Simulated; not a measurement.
Wires are cut from relaxed bulk ZrN (Fm-3m, 12.13 Å³/atom, gap on the mesh 0.00 eV); atoms and period are relaxed, and energies count from that bulk.

All numbers below come from DFT PBE, scalar-relativistic, plane waves, PAW.

Cutoff 420 eV, Gaussian smearing of 0.05 eV, energies at zero smearing, symmetry of each start kept, no spin polarisation.

```csv
start,atoms,k mesh,excess energy (eV per host atom),line energy (eV/Å),period (Å),gap on the mesh (eV)
"[111] wire, 8 host atoms a period",8,1×1×7,1.915,1.870,8.191,0.35
"[111] wire, 20 host atoms a period",20,1×1×7,1.233,2.995,8.234,0
```

The gap is read on a mesh, which can miss the band edges, so it can be too wide.

Each run keeps its start's symmetry and one magnetic start, so lower states can exist.

Cost: 2 runs of about 20 core-minutes in all, on Arm Neoverse V2 (shared hosts).